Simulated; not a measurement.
Relaxing CdBr2

Method: DFT PBE, scalar-relativistic, plane waves, PAW. Cutoff 420 eV, Γ-centred k mesh, Gaussian smearing, no spin polarisation in the final step.

The start is a database structure of CdBr2, space group R-3m (No. 166).

```xyz
6
Lattice="2.0092 1.1600 13.2274 -2.0092 1.1600 13.2274 0.0000 -2.3201 13.2274" Properties=species:S:1:pos:R:3 pbc="T T T"
Cd    0.0000    0.0000    0.0000
Cd    0.0000    0.0000   19.8411
Br    0.0000    0.0000    8.1775
Br    0.0000    0.0000   31.5047
Br    0.0000    0.0000   24.8909
Br    0.0000    0.0000   14.7913
```

Steps on the 6×6×6 mesh (6 atoms). 6 of 7 steps are shown, and the free energy counts from the last. Trial steps that were taken back and renewals of the plane-wave basis can be among the rows.

```csv
step,ΔF (meV/atom),V (Å³/atom),P (GPa),largest force component (eV/Å)
1,5.9,30.83,1.10,0.087
2,2.0,32.42,-0.03,0.012
3,1.4,32.71,0.00,0.003
4,0.7,33.47,-0.10,0.051
5,0.4,34.25,0.10,0.024
7,0.0,34.34,-0.01,0.002
```

A final relaxation ran on a 6×6×6 mesh. The relaxed crystal, R-3m (No. 166):

```
Cd Br
1.0
     2.03320    1.17387   14.38828
    -2.03320    1.17387   14.38828
     0.00000   -2.34774   14.38828
Cd Br
2 4
Direct
  0.00000 0.00000 0.00000
  0.50000 0.50000 0.50000
  0.20293 0.20293 0.20293
  0.79707 0.79707 0.79707
  0.63041 0.63041 0.63041
  0.36959 0.36959 0.36959
```

* Volume per atom: 34.3 Å³
* Density: 4.4 g/cm³
* Energy over the elements: -0.887 eV/atom
* Gap on the 6×6×6 mesh: 2.95 eV

Energies over the elements count from the elements' standard structures at the same level, with no empirical corrections.

The final run used a 6×6×6 mesh on its 6-atom cell and 0.02 eV smearing. Weakly bound directions are ill-defined at this level, which has no dispersion term.

Symmetry constrained the relaxation, so the result can be a saddle point.

Cost: 3 runs of about 2.1 core-minutes in all, on Arm Neoverse V2 (shared hosts).